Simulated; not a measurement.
Input and command of a plane-wave DFT calculation:

```yaml
crystal:
  lattice:
    - [3.78283, 0.0, -0.0378283]
    - [0.0, 3.78283, 0.0]
    - [-0.0612312, 0.0, 6.12312]
  atoms:
    - { symbol: Tl, position: [0.5, 0.0, 0.2539] }
    - { symbol: Tl, position: [0.0, 0.5, 0.7461] }
    - { symbol: F, position: [0.5, 0.0, 0.8574] }
    - { symbol: F, position: [0.0, 0.5, 0.1426] }
basis:
  ecutwfc: 420
kpoints:
  mp_grid: { grid: [6, 6, 4] }
hamiltonian:
  xc: lda
scf:
  occupations: { method: gaussian, width: 0.05 }
output:
  forces: true
  stress: true
  eigenvalues: true
```

```bash
dft run input.yaml --threads 1 --pin off --max-ram 2560MiB --backend cpu --events-out ev --progress --plain --runs-dir out
```

Processor: Arm Neoverse V2, 1 thread, on a host shared with other jobs.

Question: How long does it run, and how much memory does it take?

Answer: About 5.5 s on 1 thread of Arm Neoverse V2, on a shared host, peak memory 0.35 GiB. It solves 24 bands at 56 k points (the mesh reduced by symmetry) with about 1709 plane waves, in 7 SCF iterations.
